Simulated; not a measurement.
These are results of DFT PBE, scalar-relativistic, plane waves, PAW, and for the lanthanide a 4f-in-core norm-conserving potential, not measurements. All cells share a 660 eV cutoff and Γ-centred k meshes spaced at most about 0.3 Å⁻¹ (about 0.25 or finer for metals, 2π included). No spin polarisation.

All energies are static (0 K, no zero-point motion).

Two relaxed structures of NdS2:

A.

Space group Fm-3m (No. 225). a = 6.744 Å, b = 6.744 Å, c = 6.744 Å, α = 90.00°, β = 90.00°, γ = 90.00°
```tsv
atom	site	symmetry	x	y	z
Nd	4a	m-3m	0.0000	0.0000	0.0000
S	8c	-43m	0.2500	0.2500	0.7500
```

B.

Space group P6_3/mmc (No. 194). a = 4.228 Å, b = 4.228 Å, c = 11.398 Å, α = 90.00°, β = 90.00°, γ = 120.00°
```json
{"atom": "Nd", "site": "2b", "symmetry": "-6m2", "x": "0.0000", "y": "0.0000", "z": "0.2500"}
{"atom": "S", "site": "4f", "symmetry": "3m.", "x": "0.3333", "y": "0.6667", "z": "0.8754"}
```

Question: Which is lower in energy, and by how much?

Answer: A is lower, by 139 meV/atom. A has the fluorite type, space group Fm-3m (No. 225), 25.6 Å³/atom and no gap on its mesh; B has space group P6_3/mmc (No. 194), 29.4 Å³/atom and no gap. Counting S atoms around Nd (those within 1.25 times the shortest such distance or 1.15 times the sum of covalent radii, 1.27 where that leaves under three), A has Nd 8 and B has Nd 6. In A, Nd has 8 S at 2.92 Å; around S lie 4 Nd at 2.92 Å and 6 S at 3.37 Å. In B, Nd is surrounded by 6 S at 2.83 Å; around S lie 3 Nd at 2.83 Å and 1 S at 2.86 Å. Both come from invented guesses. The lowest form computed isn't among them: it has space group P2_1/c (No. 14), 22.2 Å³/atom, is reached from a Materials Project cell and lies 0.33 eV/atom below the best shown.

No dispersion correction is applied, so the spacing and binding between layers, chains or molecules are poorly described (P6_3/mmc), and this can change margins and order among such cells. In Fm-3m an odd number of valence electrons (the lanthanide is held trivalent, its 4f shell in the core) allows no gap without spin; another valence of the lanthanide, a larger cell or a magnetic state could open one. Cells relaxed within their symmetry can be saddle points. Some structure types and database cells were kept out of the candidates from the start, so a known form may be missing.

The lanthanide is trivalent by construction, without f bands, f moments or other valences.
